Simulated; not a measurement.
In:

```xyz
1
Lattice="-1.8825 1.8825 1.8825 1.8825 -1.8825 1.8825 1.8825 1.8825 -1.8825" Properties=species:S:1:pos:R:3 pbc="T T T"
In    0.0000    0.0000    0.0000
```

This isn't the form of In at room conditions, which is tetragonal.

| Property | Result |
| --- | --- |
| Program | unnamed code |
| Task | relaxation of cell and atoms |
| Functional | BLYP |
| Potentials or basis | built-in PAW |
| Cutoff | 420 eV (not typed: the program's choice for these potentials) |
| k mesh | 10 × 10 × 10 |
| Occupations | fermi-dirac, width 0.05 eV |
| Spin | no spin polarisation |

At the start: volume 26.69 Å³/atom.

Question: Where does the relaxation end?

Answer: It ends after 5 steps and the volume is 31.40 Å³/atom (+17.7 %); space group Im-3m (No. 229, to 0.05 Å).

Step by step:
| step | energy change (eV) | largest force (eV/Å) | volume (Å³) |
| --- | --- | --- | --- |
| 1 | 0.0000 | 0.0000 | 26.69 |
| 2 | -0.0637 | 0.0000 | 30.01 |
| 3 | -0.0681 | 0.0000 | 31.03 |
| 4 | -0.0684 | 0.0000 | 31.40 |
| 5 | -0.0689 | 0.0000 | 31.40 |

Final structure:
```cif
data_structure
_symmetry_space_group_name_H-M 'P 1'
_symmetry_Int_Tables_number 1
_cell_length_a 3.4425
_cell_length_b 3.4425
_cell_length_c 3.4425
_cell_angle_alpha 109.471
_cell_angle_beta 109.471
_cell_angle_gamma 109.471
_cell_volume 31.40
loop_
_atom_site_label
_atom_site_type_symbol
_atom_site_fract_x
_atom_site_fract_y
_atom_site_fract_z
_atom_site_occupancy
In1 In 0.00000 0.00000 0.00000 1
```

Caveat: the volume moved by over 15 %; the plane-wave basis is chosen anew once the cell has moved, so the energies of steps on either side of that aren't comparable; the PAW data sets come from PBE, with cores solved anew for the run's functional, which leaves a small shift of forces and pressure.

The BLYP cell relaxation behind this needed 3.4 s (wall time) on 2 threads of Arm Neoverse V1, with a peak memory of 0.29 GiB. The command was `dft run input.yaml --threads 2 --pin off --max-ram 5632MiB --backend cpu --events-out ev --progress --plain --runs-dir out`. The host was shared with other jobs. The program was a development build.
